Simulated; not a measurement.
**Debugging a calculation of SiO$_{2}$**

Someone meant to compute SiO$_{2}$ with PBE, plane waves and PAW and wrote this input.

```yaml
crystal:
  lattice:
    - [-2.37405, 2.37405, 3.744]
    - [2.37405, -2.37405, 3.744]
    - [2.37405, 2.37405, -3.744]
  atoms:
    - { symbol: Si, position: [0.0, 0.0, 0.0] }
    - { symbol: Si, position: [0.75, 0.25, 0.5] }
    - { symbol: O, position: [0.99838, 0.625, 0.87338] }
    - { symbol: O, position: [0.375, 0.24838, 0.37338] }
    - { symbol: O, position: [0.75162, 0.125, 0.12662] }
    - { symbol: O, position: [0.875, 0.00162, 0.62662] }
basis:
  ecutwfc: 420
kpoints:
  mp_grid: { grid: [8, 8, 8] }
hamiltonian:
  xc: pbe
scf:
  occupations: { method: gaussian, width: 0.02 }
  max_iter: 12
  convergence: { dr2_threshold: "1e-19 eV" }
output:
  forces: true
  stress: true
  eigenvalues: true
```

Command:

```bash
dft run input.yaml --threads 1 --pin off --max-ram 2560MiB --backend cpu --events-out ev --progress --plain --runs-dir out
```

The program printed (HF is the Harris–Foulkes energy, dr2 the density residual in eV):

```text
Pseudopotential: Si, paw, valence charge 4, recommended cutoff 420 eV (normal)
Pseudopotential: O, paw, valence charge 6, recommended cutoff 420 eV (normal)
Crystal: 6 atoms, lattice volume = 84.406 Å³
Basis set: ecut = 420 eV, 1637 PW (Γ), exchange–correlation on 72×72×72 points (8 copies of the dense FFT grid, shifted against one another)
Bands: 22, of which v1, the nominal top of the filled ones, is band 16 counted from 1 (15 counted from 0)
Symmetry: 8 space group operations
Space group: I-42d (ITA 122), of the structure as read, at distance tolerance 4.4e-5 Å
k-points: 59 of 512 (time reversal used)
Initial density: superposition of atomic densities, corrected by the library's trained network
SCF iter   1: HF=-3548.121442 eV  Δρ=1.00e-3  dr2=2.25e-4
SCF iter   2: HF=-3548.124061 eV  Δρ=5.77e-4  dr2=9.36e-5
SCF iter   3: HF=-3548.124450 eV  Δρ=2.38e-4  dr2=1.72e-5
automatic band count: iteration 3 solves 21 bands in place of 22: the levels show a gap, and the empty bands left out lie too high to hold charge; the band table lists the bands solved (type scf.n_extra_bands for more)
SCF iter   4: HF=-3548.124538 eV  Δρ=6.84e-5  dr2=2.35e-6
   ...
SCF iter  10: HF=-3548.124538 eV  Δρ=9.04e-10  dr2=3.65e-16
SCF iter  11: HF=-3548.124538 eV  Δρ=9.46e-11  dr2=4.78e-18
SCF iter  12: HF=-3548.124538 eV  Δρ=1.82e-11  dr2=2.16e-19
automatic band count: iteration 12 solves 22 bands in place of 21: the SCF can't look for a level among the bands left out, or has no iteration left to take one in, so it keeps every band
Error: did not converge after 12 iterations: dr2 = 2.16e-19 (threshold 1.00e-19), under the density mixer `msr1`, which `scf.mixing.algorithm: auto` chose by the deck's other keys (type `scf.mixing.algorithm: msr1` to keep it); raise `scf.max_iter`, which need not help a stalled SCF …
```

Problem. What is wrong, and how is it cured?

Solution. The fault is an SCF threshold too tight for the iterations allowed. The residual can't fall so far within the iterations allowed. The cure is the default threshold.

Mended input, as a difference:

```diff
 scf:
-  max_iter: 12
-  convergence: { dr2_threshold: "1e-19 eV" }
```

With the mended input the run converges and gives a gap on the mesh of 6.04 eV, a pressure of 3.52 GPa.

The mended run took 15 s on 1 thread of Arm Neoverse V2, on a shared host, peak memory 0.35 GiB.

This form isn't the usual stable structure of the compound.